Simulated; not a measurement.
## Conduction electrons in Sc (P6_3/mmc)

```
Sc
1.0
     3.32892    0.00000    0.00000
    -1.66446    2.88293    0.00000
     0.00000    0.00000    5.20340
Sc
2
Cartesian
  0.0000 1.9220 1.3009
  1.6645 0.9610 3.9026
```

The conventional cell has a = 3.329 Å, b = 3.329 Å, c = 5.203 Å, α = 90.00°, β = 90.00°, γ = 120.00°. Sc (atom 1) has 12 Sc at 3.23 to 3.33 Å as nearest neighbours.

Computed, not measured; unless marked otherwise by r²SCAN, all-electron LAPW, scalar-relativistic. k mesh 14×14×8, fine mesh 20×20×12, Fermi-Dirac smearing of 0.080 eV, basis error target 1 meV/atom. The cell was relaxed by PAW under this functional.

Levels and slopes are solved on a 20×20×12 mesh, and each state is taken as quadratic over its cell.

(1) What is the density of states at the Fermi level, and which bare Sommerfeld coefficient follows?

(2) What Drude plasma energy and σ/τ do the band velocities give?

(3) Which bands cross the Fermi level, and what do they carry?

(4) On PAW files the program sums the optical response inside the mesh cells, interband lines and its own Drude term. Where does ε₁ rise through zero (a sharp plasmon if ε₂ is small there), and how much light is reflected?

(5) What does PAW give for the same cell?

Answers

(1) N(E_F) = 2.02 states/eV/atom (both spins), so γ = (π²/3) k_B² N(E_F) = 4.75 mJ/(mol-atom K²) without electron-phonon or spin-fluctuation enhancement.

(2) (ħω_p,α)² = (e²/ε₀VN_k) Σ_nkσ (∂E/∂k_α)² δ(E − E_F) gives ħω_p = (3.08, 3.08, 4.80) eV along x, y, z, and σ/τ = ε₀ω_p² = 1.94×10²⁰ Ω⁻¹m⁻¹s⁻¹ along x. Weighted by the density of states, the mean Fermi speed is 0.251×10⁶ m/s; the surface has an area of 16.6 Å⁻² for each spin direction.

(3) 

```json
{"band": "1", "filled part": "0.64", "N (states/eV/cell)": "2.17", "speed (10⁶ m/s)": "0.243", "5th to 95th percentile": "0.16 to 0.30", "area (Å⁻²)": "8.64", "filling": "partly filled"}
{"band": "2", "filled part": "0.36", "N (states/eV/cell)": "1.86", "speed (10⁶ m/s)": "0.261", "5th to 95th percentile": "0.15 to 0.36", "area (Å⁻²)": "7.93", "filling": "partly filled"}
```

(4) 

| Quantity | Value |
| --- | --- |
| Fine mesh | 20, 20, 12 |
| Window top | 30 eV |
| Line width | 0.1 eV |
| Drude damping | 0.1 eV |
| ε₁ rises through zero at x | 0.6, 3.78, 5.31, 7.23, 12.9 eV |
| ε₂ there x | 23.91, 6.09, 2.02, 1.54, 0.28 |
| ε₁ rises through zero at z | 1.04, 5.55, 7.15, 12.57 eV |
| ε₂ there z | 17, 2, 1.22, 0.29 |
| Plasma energy (x, y, z) | 3.013, 3.013, 4.491 eV |
| Reflectivity at 1 eV, x-polarised | 0.5376 |
| Reflectivity at 2 eV, x-polarised | 0.5693 |
| Reflectivity at 3 eV, x-polarised | 0.53 |

The plasma energy here is the program's own sum at the run's smearing; it differs from the value above by up to 7 %, through mesh and smearing.

(5) N(E_F) = 2.02 states/eV/atom and ħω_p,x = 3.08 eV.

Limits of these numbers: large density of states at the Fermi level, a magnetic or distorted state may lie lower; these sums move with the mesh, by several per cent and more for small sheets; frozen-core PAW files fitted under PBE, their cores solved anew for the functional of the run.

Cost: of two timed runs behind this (r2SCAN band structure; inputs of 2 atoms), the shorter took 2.5 min of wall time and the longer 6.6 min, on one thread of Intel Xeon Platinum 8259CL (Skylake/Cascade Lake). Launch command: `dft run input.yaml --threads 1 --pin off --max-ram 3072MiB --backend cpu --events-out ev --progress --plain --runs-dir out`. The hosts were shared, so the times are rough. The program was a development build.
